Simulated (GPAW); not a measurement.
# CuPd (Skaergaardite) (Pm-3m) in GPAW: notebook

Runs on CuPd (Skaergaardite). Level: PBEsol. Tasks: relaxation of cell and atoms.

Program: GPAW 26.7.0. These are calculated values, not measurements. Logs are shortened: lines on timing, memory, paths and dates and some standing lists are left out, and cuts for length are marked. The log counts tension as positive stress, the text compression.

### Step 1. The crystal as given

The structure is cubic, space group Pm-3m (No. 221). Conventional cell: a = 2.988 Å, b = 2.988 Å, c = 2.988 Å, α = 90.00°, β = 90.00°, γ = 90.00°. Pd (site symmetry m-3m) has 8 Cu at 2.59 Å as nearest neighbours. Around Cu (site symmetry m-3m) lie 8 Pd at 2.59 Å.

### Step 2. Relaxation of cell and atoms, PBEsol, target pressure 5 GPa, at which the enthalpy is minimised

Input file run.py:

```python
from ase.filters import FrechetCellFilter
from ase.io import read, write
from ase.optimize import BFGS
from ase.units import GPa
from gpaw import GPAW, PW, setup_paths

setup_paths.insert(0, '.')

atoms = read('POSCAR')

calc = GPAW(mode=PW(600),
            xc='PBEsol',
            kpts={'size': (9, 9, 9), 'gamma': True},
            occupations={'name': 'fermi-dirac', 'width': 0.05},
            nbands=26,
            convergence={'density': 1e-05, 'forces': 0.0001},
            maxiter=150,
            txt='gpaw.txt')
atoms.calc = calc
opt = BFGS(FrechetCellFilter(atoms, scalar_pressure=5 * GPa), trajectory='relax.traj', logfile='-')
done = opt.run(fmax=0.02, steps=60)
calc.write('gs.gpw')
write('result.traj', atoms)
print('Converged:', done)
print('Cell:', atoms.cell.cellpar().round(4))
print('Volume:', round(atoms.get_volume(), 4))
print(atoms.get_scaled_positions().round(5))
```

Input file POSCAR:

```
CuPd
1.0
    2.9880000000      0.0000000000      0.0000000000
    0.0000000000      2.9880000000      0.0000000000
    0.0000000000      0.0000000000      2.9880000000
Pd Cu
1 1
Direct
    0.5000000000      0.5000000000      0.5000000000
    0.0000000000      0.0000000000      0.0000000000
```

Potentials or basis: PAW data sets generated in the run's folder for this functional, pw.

Command:

```bash
$ gpaw-setup -f PBEsol Cu Pd
$ OMP_NUM_THREADS=1 python run.py
```

gpaw.txt:

```text
__  _  _
 | _ |_)|_||  |
 |__||  | ||/\| - 26.7.0

Input parameters:
  mode=PW(ecut=600.0),
  convergence={'density': 1e-05, 'forces': 0.0001},
  kpts=MonkhorstPack(size=(9, 9, 9), gamma=True),
  maxiter=150,
  nbands=26,
  occupations=Occupations(name='fermi-dirac', width=0.05),
  xc=XC(name='PBEsol')

Diagonalizing LCAO Hamiltonian
Converting LCAO to pw mode
   .------.
  /|      |
 * |      |
 | |  Pd  |
 | .------.
 |/      /
 Cu-----*

Atoms  # Å, Bohr magnetons
|   | symbol |        x |        y |        z |    initial magnetic moments |
|---|--------|----------|----------|----------|-----------------------------|
| 0 |     Pd | 1.494000 | 1.494000 | 1.494000 | ( 0.0000,  0.0000,  0.0000) |
| 1 |     Cu | 0.000000 | 0.000000 | 0.000000 | ( 0.0000,  0.0000,  0.0000) |

Unit cell  # Å
| periodic |        x |        y |        z |  lengths |    angles |
|----------|----------|----------|----------|----------|-----------|
|      yes | 2.988000 | 0.000000 | 0.000000 | 2.988000 | 90.000000 |
|      yes | 0.000000 | 2.988000 | 0.000000 | 2.988000 | 90.000000 |
|      yes | 0.000000 | 0.000000 | 2.988000 | 2.988000 | 90.000000 |

Number of symmetries: 48
Symmetry operations  # r_c * U_cc + t_c -> r_c
|    | kind |            matrix            |
|----|------|------------------------------|
|  0 |  E   |  1, 0, 0,  0, 1, 0,  0, 0, 1 |
|  1 |  σ   |  1, 0, 0,  0, 1, 0,  0, 0,-1 |
|  2 |  σ   |  1, 0, 0,  0, 0, 1,  0, 1, 0 |
|  3 |  C4  |  1, 0, 0,  0, 0, 1,  0,-1, 0 |
|  4 |  C4  |  1, 0, 0,  0, 0,-1,  0, 1, 0 |
|  5 |  σ   |  1, 0, 0,  0, 0,-1,  0,-1, 0 |
|  6 |  σ   |  1, 0, 0,  0,-1, 0,  0, 0, 1 |
|  7 |  C2  |  1, 0, 0,  0,-1, 0,  0, 0,-1 |
|  8 |  σ   |  0, 1, 0,  1, 0, 0,  0, 0, 1 |
|  9 |  C2  |  0, 1, 0,  1, 0, 0,  0, 0,-1 |
| 10 |  C3  |  0, 1, 0,  0, 0, 1,  1, 0, 0 |
| 11 |  S6  |  0, 1, 0,  0, 0, 1, -1, 0, 0 |
| 12 |  S6  |  0, 1, 0,  0, 0,-1,  1, 0, 0 |
| 13 |  C3  |  0, 1, 0,  0, 0,-1, -1, 0, 0 |
| 14 |  C4  |  0, 1, 0, -1, 0, 0,  0, 0, 1 |
| 15 |  S4  |  0, 1, 0, -1, 0, 0,  0, 0,-1 |
| 16 |  C3  |  0, 0, 1,  1, 0, 0,  0, 1, 0 |
| 17 |  S6  |  0, 0, 1,  1, 0, 0,  0,-1, 0 |
| 18 |  σ   |  0, 0, 1,  0, 1, 0,  1, 0, 0 |
| 19 |  C4  |  0, 0, 1,  0, 1, 0, -1, 0, 0 |
| 20 |  C2  |  0, 0, 1,  0,-1, 0,  1, 0, 0 |
| 21 |  S4  |  0, 0, 1,  0,-1, 0, -1, 0, 0 |
[... 221 lines left out ...]
Stress tensor  # eV/Ang^3
|        x |        y |        z |
|----------|----------|----------|
| 0.021409 | 0.000000 | 0.000000 |
| 0.000000 | 0.021409 | 0.000000 |
| 0.000000 | 0.000000 | 0.021409 |

Forces  # eV/Ang
|        x |        y |        z |
|----------|----------|----------|
|  0.00000 |  0.00000 |  0.00000 |  # Pd   0
| -0.00000 | -0.00000 | -0.00000 |  # Cu   1

Interpolating wave functions to new cell
   .------.
  /|      |
 * |      |
 | | Pd   |
 | .------.
 |/      /
 Cu-----*

Atoms  # Å, Bohr magnetons
|   | symbol |         x |         y |         z |    initial magnetic moments |
|---|--------|-----------|-----------|-----------|-----------------------------|
| 0 |     Pd |  1.486529 |  1.486529 |  1.486529 | ( 0.0000,  0.0000,  0.0000) |
| 1 |     Cu | -0.000000 | -0.000000 | -0.000000 | ( 0.0000,  0.0000,  0.0000) |

Unit cell  # Å
| periodic |        x |        y |        z |  lengths |    angles |
|----------|----------|----------|----------|----------|-----------|
|      yes | 2.973058 | 0.000000 | 0.000000 | 2.973058 | 90.000000 |
|      yes | 0.000000 | 2.973058 | 0.000000 | 2.973058 | 90.000000 |
|      yes | 0.000000 | 0.000000 | 2.973058 | 2.973058 | 90.000000 |

Number of symmetries: 48
Symmetry operations  # r_c * U_cc + t_c -> r_c
|    | kind |            matrix            |
|----|------|------------------------------|
|  0 |  E   |  1, 0, 0,  0, 1, 0,  0, 0, 1 |
|  1 |  σ   |  1, 0, 0,  0, 1, 0,  0, 0,-1 |
|  2 |  σ   |  1, 0, 0,  0, 0, 1,  0, 1, 0 |
|  3 |  C4  |  1, 0, 0,  0, 0, 1,  0,-1, 0 |
|  4 |  C4  |  1, 0, 0,  0, 0,-1,  0, 1, 0 |
|  5 |  σ   |  1, 0, 0,  0, 0,-1,  0,-1, 0 |
|  6 |  σ   |  1, 0, 0,  0,-1, 0,  0, 0, 1 |
[... 53 lines left out ...]
|    | kind |            matrix            |
|----|------|------------------------------|
|  0 |  E   |  1, 0, 0,  0, 1, 0,  0, 0, 1 |
|  1 |  σ   |  1, 0, 0,  0, 1, 0,  0, 0,-1 |
|  2 |  σ   |  1, 0, 0,  0, 0, 1,  0, 1, 0 |
|  3 |  C4  |  1, 0, 0,  0, 0, 1,  0,-1, 0 |
|  4 |  C4  |  1, 0, 0,  0, 0,-1,  0, 1, 0 |
|  5 |  σ   |  1, 0, 0,  0, 0,-1,  0,-1, 0 |
|  6 |  σ   |  1, 0, 0,  0,-1, 0,  0, 0, 1 |
|  7 |  C2  |  1, 0, 0,  0,-1, 0,  0, 0,-1 |
|  8 |  σ   |  0, 1, 0,  1, 0, 0,  0, 0, 1 |
|  9 |  C2  |  0, 1, 0,  1, 0, 0,  0, 0,-1 |
| 10 |  C3  |  0, 1, 0,  0, 0, 1,  1, 0, 0 |
| 11 |  S6  |  0, 1, 0,  0, 0, 1, -1, 0, 0 |
| 12 |  S6  |  0, 1, 0,  0, 0,-1,  1, 0, 0 |
| 13 |  C3  |  0, 1, 0,  0, 0,-1, -1, 0, 0 |
| 14 |  C4  |  0, 1, 0, -1, 0, 0,  0, 0, 1 |
| 15 |  S4  |  0, 1, 0, -1, 0, 0,  0, 0,-1 |
| 16 |  C3  |  0, 0, 1,  1, 0, 0,  0, 1, 0 |
| 17 |  S6  |  0, 0, 1,  1, 0, 0,  0,-1, 0 |
| 18 |  σ   |  0, 0, 1,  0, 1, 0,  1, 0, 0 |
| 19 |  C4  |  0, 0, 1,  0, 1, 0, -1, 0, 0 |
| 20 |  C2  |  0, 0, 1,  0,-1, 0,  1, 0, 0 |
| 21 |  S4  |  0, 0, 1,  0,-1, 0, -1, 0, 0 |
[... 200 lines left out ...]
|          6 |         6.339 |     2.000 |
|          7 |         6.339 |     2.000 |
|          8 |         6.339 |     2.000 |
|          9 |         7.752 |     2.000 |
|         10 |         7.752 |     2.000 |
|         11 |         8.818 |     1.782 |
[... 8 lines left out ...]
|         20 |        31.672 |     0.000 |
|         21 |        31.672 |     0.000 |
|        ... |               |           |
|         25 |        39.774 |     0.000 |

No gap
No difference between direct/indirect transitions

Stress tensor  # eV/Ang^3
|         x |         y |         z |
|-----------|-----------|-----------|
| -0.034228 |  0.000000 |  0.000000 |
|  0.000000 | -0.034228 |  0.000000 |
|  0.000000 |  0.000000 | -0.034228 |

Forces  # eV/Ang
|        x |        y |        z |
|----------|----------|----------|
|  0.00000 |  0.00000 |  0.00000 |  # Pd   0
| -0.00000 | -0.00000 | -0.00000 |  # Cu   1

Interpolating wave functions to new cell

           Pd

       Cu

Atoms  # Å, Bohr magnetons
|   | symbol |        x |         y |        z |    initial magnetic moments |
|---|--------|----------|-----------|----------|-----------------------------|
| 0 |     Pd | 1.471576 |  1.471576 | 1.471576 | ( 0.0000,  0.0000,  0.0000) |
| 1 |     Cu | 0.000000 | -0.000000 | 0.000000 | ( 0.0000,  0.0000,  0.0000) |

Unit cell  # Å
| periodic |         x |         y |        z |  lengths |    angles |
|----------|-----------|-----------|----------|----------|-----------|
|      yes |  2.943153 | -0.000000 | 0.000000 | 2.943153 | 90.000000 |
|      yes | -0.000000 |  2.943153 | 0.000000 | 2.943153 | 90.000000 |
|      yes | -0.000000 |  0.000000 | 2.943153 | 2.943153 | 90.000000 |

Number of symmetries: 48
Symmetry operations  # r_c * U_cc + t_c -> r_c
|    | kind |            matrix            |
|----|------|------------------------------|
|  0 |  E   |  1, 0, 0,  0, 1, 0,  0, 0, 1 |
|  1 |  σ   |  1, 0, 0,  0, 1, 0,  0, 0,-1 |
|  2 |  σ   |  1, 0, 0,  0, 0, 1,  0, 1, 0 |
|  3 |  C4  |  1, 0, 0,  0, 0, 1,  0,-1, 0 |
|  4 |  C4  |  1, 0, 0,  0, 0,-1,  0, 1, 0 |
|  5 |  σ   |  1, 0, 0,  0, 0,-1,  0,-1, 0 |
|  6 |  σ   |  1, 0, 0,  0,-1, 0,  0, 0, 1 |
|  7 |  C2  |  1, 0, 0,  0,-1, 0,  0, 0,-1 |
|  8 |  σ   |  0, 1, 0,  1, 0, 0,  0, 0, 1 |
|  9 |  C2  |  0, 1, 0,  1, 0, 0,  0, 0,-1 |
| 10 |  C3  |  0, 1, 0,  0, 0, 1,  1, 0, 0 |
| 11 |  S6  |  0, 1, 0,  0, 0, 1, -1, 0, 0 |
| 12 |  S6  |  0, 1, 0,  0, 0,-1,  1, 0, 0 |
| 13 |  C3  |  0, 1, 0,  0, 0,-1, -1, 0, 0 |
| 14 |  C4  |  0, 1, 0, -1, 0, 0,  0, 0, 1 |
| 15 |  S4  |  0, 1, 0, -1, 0, 0,  0, 0,-1 |
| 16 |  C3  |  0, 0, 1,  1, 0, 0,  0, 1, 0 |
| 17 |  S6  |  0, 0, 1,  1, 0, 0,  0,-1, 0 |
| 18 |  σ   |  0, 0, 1,  0, 1, 0,  1, 0, 0 |
| 19 |  C4  |  0, 0, 1,  0, 1, 0, -1, 0, 0 |
| 20 |  C2  |  0, 0, 1,  0,-1, 0,  1, 0, 0 |
| 21 |  S4  |  0, 0, 1,  0,-1, 0, -1, 0, 0 |
[... 197 lines left out ...]
|          6 |         6.311 |     2.000 |
|          7 |         6.311 |     2.000 |
|          8 |         6.311 |     2.000 |
|          9 |         7.719 |     2.000 |
|         10 |         7.719 |     2.000 |
|         11 |         8.780 |     1.783 |
[... 8 lines left out ...]
|         20 |        31.620 |     0.000 |
|         21 |        31.620 |     0.000 |
|        ... |               |           |
|         25 |        39.753 |     0.000 |

No gap
No difference between direct/indirect transitions

Stress tensor  # eV/Ang^3
|         x |         y |         z |
|-----------|-----------|-----------|
| -0.031073 | -0.000000 |  0.000000 |
| -0.000000 | -0.031073 |  0.000000 |
|  0.000000 |  0.000000 | -0.031073 |

Forces  # eV/Ang
|        x |        y |        z |
|----------|----------|----------|
|  0.00000 |  0.00000 | -0.00000 |  # Pd   0
| -0.00000 | -0.00000 | -0.00000 |  # Cu   1

# Writing to gs.gpw (mode='')
```

Run time: 75 s. Hardware: 1 thread of Arm Neoverse V1, shared host; peak memory 0.23 GiB.

Results:

```
Free energy                                            : -9.0328 eV
Relaxed volume                                         : 12.75 Å³/atom
Relaxed cell                                           : a = 2.943 Å, b = 2.943 Å, c = 2.943 Å, α = 90.00°, β = 90.00°, γ = 90.00°
Space group after relaxing (to 0.05 Å)                 : Pm-3m (No. 221)
Energy change on relaxing (the enthalpy is what falls) : +2.4 meV/atom
Ionic steps                                            : 4
Pressure after relaxing                                : 5.0 GPa
Band gap on the k mesh                                 : none (metal or under the smearing width)
```

Step by step:
```
step  energy change (eV)  largest force (eV/Å)  pressure (GPa)  volume (Å³)
   1              0.0000                0.0000           -3.43        26.68
   2             -0.0052                0.0000           -0.86        26.28
   3              0.0068                0.0000            5.48        25.43
   4              0.0048                0.0000            4.98        25.49
```

Final structure:
```cif
data_structure
_symmetry_space_group_name_H-M 'P 1'
_symmetry_Int_Tables_number 1
_cell_length_a 2.9432
_cell_length_b 2.9432
_cell_length_c 2.9432
_cell_angle_alpha 90.000
_cell_angle_beta 90.000
_cell_angle_gamma 90.000
_cell_volume 25.49
loop_
_atom_site_label
_atom_site_type_symbol
_atom_site_fract_x
_atom_site_fract_y
_atom_site_fract_z
_atom_site_occupancy
Pd1 Pd 0.50000 0.50000 0.50000 1
Cu1 Cu 0.00000 0.00000 0.00000 1
```

Caveat: with these Cu and Au data sets, volumes or pressures lay over 1.5 % or 2 GPa off other programs in two to four cells of ten; the real-space grid changes only in steps as the cell moves.

### Step 3. Relaxation of cell and atoms, PBEsol, target pressure 10 GPa, at which the enthalpy is minimised

Changes to run.py since step 2:

```diff
@@ -19,3 +19,3 @@
 atoms.calc = calc
-opt = BFGS(FrechetCellFilter(atoms, scalar_pressure=5 * GPa), trajectory='relax.traj', logfile='-')
+opt = BFGS(FrechetCellFilter(atoms, scalar_pressure=10 * GPa), trajectory='relax.traj', logfile='-')
 done = opt.run(fmax=0.02, steps=60)
```

POSCAR is that of step 2.

Potentials or basis: PAW data sets generated in the run's folder for this functional, pw.

Command:

```bash
$ gpaw-setup -f PBEsol Cu Pd
$ OMP_NUM_THREADS=1 python run.py
```

It took 79 s on 1 thread of Arm Neoverse V1, shared host; peak memory 0.23 GiB.

It converged, with:

```yaml
Free_energy: -9.0062 eV
Relaxed_volume: 12.46 Å³/atom
Relaxed_cell: a = 2.921 Å, b = 2.921 Å, c = 2.921 Å, α = 90.00°, β = 90.00°, γ = 90.00°
Space_group_after_relaxing_to_0.05_Å: Pm-3m (No. 221)
Energy_change_on_relaxing_the_enthalpy_is_what_falls: +15.6 meV/atom
Ionic_steps: 4
Pressure_after_relaxing: 9.9 GPa
Band_gap_on_the_k_mesh: none (metal or under the smearing width)
```

The path:
```
step  energy change (eV)  largest force (eV/Å)  pressure (GPa)  volume (Å³)
   1              0.0000                0.0000           -3.43        26.68
   2             -0.0052                0.0000            0.76        26.05
   3              0.0398                0.0000           11.15        24.80
   4              0.0312                0.0000            9.92        24.93
```

Final structure:
```
Pd Cu
1.0
     2.92120    0.00000    0.00000
     0.00000    2.92120    0.00000
     0.00000    0.00000    2.92120
Pd Cu
1 1
Direct
  0.50000 0.50000 0.50000
  0.00000 0.00000 0.00000
```

Levels at points of the mesh, in eV from the Fermi level:
| k point | band 11 | band 12 | band 13 | band 14 | band 15 | band 16 | band 17 | band 18 |
| --- | --- | --- | --- | --- | --- | --- | --- | --- |
| (0.00, 0.00, 0.00) | -1.21 | -0.10 | -0.10 | -0.10 | 9.27 | 9.27 | 9.27 | 16.63 |

Caveat: with these Cu and Au data sets, volumes or pressures lay over 1.5 % or 2 GPa off other programs in two to four cells of ten; the real-space grid changes only in steps as the cell moves.

### Step 4. Relaxation of cell and atoms, PBEsol, target pressure 20 GPa, at which the enthalpy is minimised

Changes to run.py since step 3:

```diff
@@ -1,3 +1,4 @@
+from ase import Atoms
 from ase.filters import FrechetCellFilter
-from ase.io import read, write
+from ase.io import write
 from ase.optimize import BFGS
@@ -8,3 +9,9 @@
 
-atoms = read('POSCAR')
+atoms = Atoms(['Pd', 'Cu'],
+              cell=[[2.988, 0.0, 0.0],
+                    [0.0, 2.988, 0.0],
+                    [0.0, 0.0, 2.988]],
+              scaled_positions=[[0.5, 0.5, 0.5],
+                                [0.0, 0.0, 0.0]],
+              pbc=True)
 
@@ -19,3 +26,3 @@
 atoms.calc = calc
-opt = BFGS(FrechetCellFilter(atoms, scalar_pressure=10 * GPa), trajectory='relax.traj', logfile='-')
+opt = BFGS(FrechetCellFilter(atoms, scalar_pressure=20 * GPa), trajectory='relax.traj', logfile='-')
 done = opt.run(fmax=0.02, steps=60)
```

Command:

```bash
$ gpaw-setup -f PBEsol Cu Pd
$ OMP_NUM_THREADS=1 python run.py
```

Wall time 81 s (1 thread of Arm Neoverse V1, shared host); peak memory 0.21 GiB.

It converged, with:

| Quantity | Value |
| --- | --- |
| Free energy | -8.9195 eV |
| Relaxed volume | 11.99 Å³/atom |
| Relaxed cell | a = 2.884 Å, b = 2.884 Å, c = 2.884 Å, α = 90.00°, β = 90.00°, γ = 90.00° |
| Space group after relaxing (to 0.05 Å) | Pm-3m (No. 221) |
| Energy change on relaxing (the enthalpy is what falls) | +59.0 meV/atom |
| Ionic steps | 4 |
| Pressure after relaxing | 19.7 GPa |
| Band gap on the k mesh | none (metal or under the smearing width) |

Step by step:
```csv
step,energy change (eV),largest force (eV/Å),pressure (GPa),volume (Å³)
1,0.0000,0.0000,-3.43,26.68
2,0.0021,0.0000,4.24,25.59
3,0.1548,0.0000,23.04,23.71
4,0.1179,0.0000,19.74,23.99
```

Final structure:
```
Pd Cu
1.0
     2.88403    0.00000    0.00000
     0.00000    2.88403    0.00000
     0.00000    0.00000    2.88403
Pd Cu
1 1
Direct
  0.50000 0.50000 0.50000
  0.00000 0.00000 0.00000
```

Levels at points of the mesh, in eV from the Fermi level:
```
           k point  band 10  band 11  band 12  band 13  band 14  band 15  band 16  band 17  band 18  band 19
(0.00, 0.00, 0.00)    -1.28    -1.28    -0.10    -0.10    -0.10     9.45     9.45     9.45    17.01    17.01
```

Caveat: with these Cu and Au data sets, volumes or pressures lay over 1.5 % or 2 GPa off other programs in two to four cells of ten; the real-space grid changes only in steps as the cell moves.

### Step 5. Relaxation of cell and atoms, PBEsol, target pressure 30 GPa, at which the enthalpy is minimised

Input file run.py:

```python
from ase.filters import FrechetCellFilter
from ase.io import read, write
from ase.optimize import BFGS
from ase.units import GPa
from gpaw import GPAW, PW, setup_paths

setup_paths.insert(0, '.')

atoms = read('POSCAR')

calc = GPAW(mode=PW(600),
            xc='PBEsol',
            kpts={'size': (9, 9, 9), 'gamma': True},
            occupations={'name': 'fermi-dirac', 'width': 0.05},
            nbands=26,
            convergence={'density': 1e-05, 'forces': 0.0001},
            maxiter=150,
            txt='gpaw.txt')
atoms.calc = calc
opt = BFGS(FrechetCellFilter(atoms, scalar_pressure=30 * GPa), trajectory='relax.traj', logfile='-')
done = opt.run(fmax=0.02, steps=60)
calc.write('gs.gpw')
write('result.traj', atoms)
print('Converged:', done)
print('Cell:', atoms.cell.cellpar().round(4))
print('Volume:', round(atoms.get_volume(), 4))
print(atoms.get_scaled_positions().round(5))
```

POSCAR is that of step 3.

Command:

```bash
$ gpaw-setup -f PBEsol Cu Pd
$ OMP_NUM_THREADS=1 python run.py
```

Run time: 94 s. Hardware: 1 thread of Arm Neoverse V1, shared host; peak memory 0.23 GiB.

It converged, with:

| Item | Value |
| --- | --- |
| Free energy | -8.7952 eV |
| Relaxed volume | 11.59 Å³/atom |
| Relaxed cell | a = 2.852 Å, b = 2.852 Å, c = 2.852 Å, α = 90.00°, β = 90.00°, γ = 90.00° |
| Space group after relaxing (to 0.05 Å) | Pm-3m (No. 221) |
| Energy change on relaxing (the enthalpy is what falls) | +121.2 meV/atom |
| Ionic steps | 5 |
| Pressure after relaxing | 30.0 GPa |
| Band gap on the k mesh | none (metal or under the smearing width) |

Step by step:
| step | energy change (eV) | largest force (eV/Å) | pressure (GPa) | volume (Å³) |
| --- | --- | --- | --- | --- |
| 1 | 0.0000 | 0.0000 | -3.43 | 26.68 |
| 2 | 0.0196 | 0.0000 | 8.06 | 25.13 |
| 3 | 0.3180 | 0.0000 | 35.40 | 22.82 |
| 4 | 0.2354 | 0.0000 | 29.47 | 23.22 |
| 5 | 0.2424 | 0.0000 | 29.99 | 23.19 |

Final structure:
```xyz
2
Lattice="2.8515 0.0000 0.0000 0.0000 2.8515 0.0000 0.0000 0.0000 2.8515" Properties=species:S:1:pos:R:3 pbc="T T T"
Pd    1.4258    1.4258    1.4258
Cu    0.0000    0.0000    0.0000
```

Levels at points of the mesh, in eV from the Fermi level:
| k point | band 11 | band 12 | band 13 | band 14 | band 15 | band 16 | band 17 | band 18 |
| --- | --- | --- | --- | --- | --- | --- | --- | --- |
| (0.00, 0.00, 0.00) | -1.34 | -0.10 | -0.10 | -0.10 | 9.61 | 9.61 | 9.61 | 17.37 |

Caveat: with these Cu and Au data sets, volumes or pressures lay over 1.5 % or 2 GPa off other programs in two to four cells of ten; the real-space grid changes only in steps as the cell moves.

### Step 6. The runs side by side

```tsv
cell	target pressure	gap on the mesh (eV)	pressure (GPa)
relaxed to 5 GPa	5 GPa	none	5.0
relaxed to 10 GPa	10 GPa	none	9.9
relaxed to 20 GPa	20 GPa	none	19.7
relaxed to 30 GPa	30 GPa	none	30.0
```

Alike in all rows: task relaxation of cell and atoms; level PBEsol; potentials or basis PAW data sets generated in the run's folder for this functional, pw; no spin polarisation; k mesh 9 × 9 × 9; cutoff (eV) 600; smearing fermi-dirac 0.05 eV.

Caveats: with these Cu and Au data sets, volumes or pressures lay over 1.5 % or 2 GPa off other programs in two to four cells of ten; the real-space grid changes only in steps as the cell moves.

Total energies depend on the potentials used, so only differences within one code and one set of settings carry meaning.
